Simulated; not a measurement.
TiPd:

```
Pd Ti
1.0
     3.18000    0.00000    0.00000
     0.00000    3.18000    0.00000
     0.00000    0.00000    3.18000
Pd Ti
1 1
Direct
  0.00000 0.00000 0.00000
  0.50000 0.50000 0.50000
```

| Quantity | Value |
| --- | --- |
| Program | unnamed code |
| Task | relaxation of cell and atoms |
| Functional | PBE |
| Dispersion | D3(BJ) |
| Potentials or basis | built-in PAW |
| Cutoff | 420 eV (not typed: the program's choice for these potentials) |
| k mesh | 8 × 8 × 8 |
| Occupations | fermi-dirac, width 0.05 eV |
| Spin | no spin polarisation |

At the start: volume 16.08 Å³/atom.

Task: Where does the relaxation end?

Result: It ends after 5 steps and the volume is 15.35 Å³/atom (-4.5 %); space group Pm-3m (No. 221, to 0.05 Å).

The path:
```
step  energy change (eV)  largest force (eV/Å)  volume (Å³)
   1              0.0000                0.0000        32.16
   2             -0.0331                0.0000        30.83
   3             -0.0334                0.0000        30.70
   4             -0.0334                0.0000        30.71
   5             -0.0329                0.0000        30.71
```

Final structure:
```cif
data_structure
_symmetry_space_group_name_H-M 'P 1'
_symmetry_Int_Tables_number 1
_cell_length_a 3.1315
_cell_length_b 3.1315
_cell_length_c 3.1315
_cell_angle_alpha 90.000
_cell_angle_beta 90.000
_cell_angle_gamma 90.000
_cell_volume 30.71
loop_
_atom_site_label
_atom_site_type_symbol
_atom_site_fract_x
_atom_site_fract_y
_atom_site_fract_z
_atom_site_occupancy
Pd1 Pd 0.00000 0.00000 0.00000 1
Ti1 Ti 0.50000 0.50000 0.50000 1
```

Caveat: the plane-wave basis is chosen anew once the cell has moved, so the energies of steps on either side of that aren't comparable; pairwise dispersion overbinds metals, which lowers pressure and volume.

Run time: the PBE+D3(BJ) cell relaxation behind this (2 atoms in its input) took 1.5 s on 2 threads of AMD EPYC 9R45 (Zen 5), with a peak memory of 0.39 GiB. The command was `dft run input.yaml --threads 2 --pin off --max-ram 5632MiB --backend cpu --events-out ev --progress --plain --runs-dir out`. The host was shared, and the program was a development build.
